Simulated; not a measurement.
Does this entry for AlH12N3O15 lie near equilibrium?

The cell is an entry of the Crystallography Open Database (COD), atoms as given.

Space group C2/c (No. 15); a = 11.6190, b = 12.1130, c = 8.5230 Å, β = 95.50°.

| site | Wyckoff | site symmetry | x | y | z |
| --- | --- | --- | --- | --- | --- |
| Al | 4c | -1 | 0.2500 | 0.2500 | 0.0000 |
| H3 | 8f | 1 | 0.3850 | 0.1380 | 0.1870 |
| H7 | 8f | 1 | 0.6430 | 0.7110 | 0.2340 |
| H11 | 8f | 1 | 0.8790 | 0.8990 | 0.1090 |
| H15 | 8f | 1 | 0.7920 | 0.9460 | 0.0100 |
| H19 | 8f | 1 | 0.6900 | 0.8190 | 0.2560 |
| H23 | 8f | 1 | 0.4420 | 0.1720 | 0.0610 |
| N27 | 4e | 2 | 0.5000 | 0.5405 | 0.2500 |
| N29 | 8f | 1 | 0.6392 | 0.8986 | 0.5125 |
| O33 | 8f | 1 | 0.8250 | 0.8864 | 0.0288 |
| O37 | 8f | 1 | 0.5788 | 0.8144 | 0.4816 |
| O41 | 8f | 1 | 0.3802 | 0.1815 | 0.1075 |
| O45 | 8f | 1 | 0.6295 | 0.0479 | 0.1359 |
| O49 | 8f | 1 | 0.5806 | 0.5901 | 0.3266 |
| O53 | 8f | 1 | 0.6841 | 0.7651 | 0.1928 |
| O57 | 8f | 1 | 0.7108 | 0.9275 | 0.4193 |
| O61 | 4e | 2 | 0.5000 | 0.4359 | 0.2500 |

One atom of each set is listed; the run and its k-mesh use a cell of 62 atoms with edges of 8.39, 8.39, 8.52 Å.

Level of theory: DFT, PBE, plane waves and PAW, scalar-relativistic, 420 eV cutoff, Γ-centred 3×3×3 k-points, Fermi–Dirac smearing 0.02 eV.

Question: Do the atoms and the cell lie near the calculated equilibrium?

Answer: No. The largest force is 13 eV/Å, on atom 18 (H: 1 O at 0.83 Å; also 1 O at 1.92 Å), and the pressure is 18.8 GPa. Bonds to hydrogen as short as 0.83 Å are the usual result of locating hydrogen with X-rays, and they can account for much of this: hydrogen has to be relaxed before the gradients can be taken for those of the compound.

The run behind this (62 atoms in its input) needed 2.6 min of wall time on one thread of Arm Neoverse V2. The command was `dft run input.yaml --threads 1 --pin off --max-ram 3072MiB --backend cpu --events-out ev --progress --plain --runs-dir out`. The host was shared, and the program was a development build.
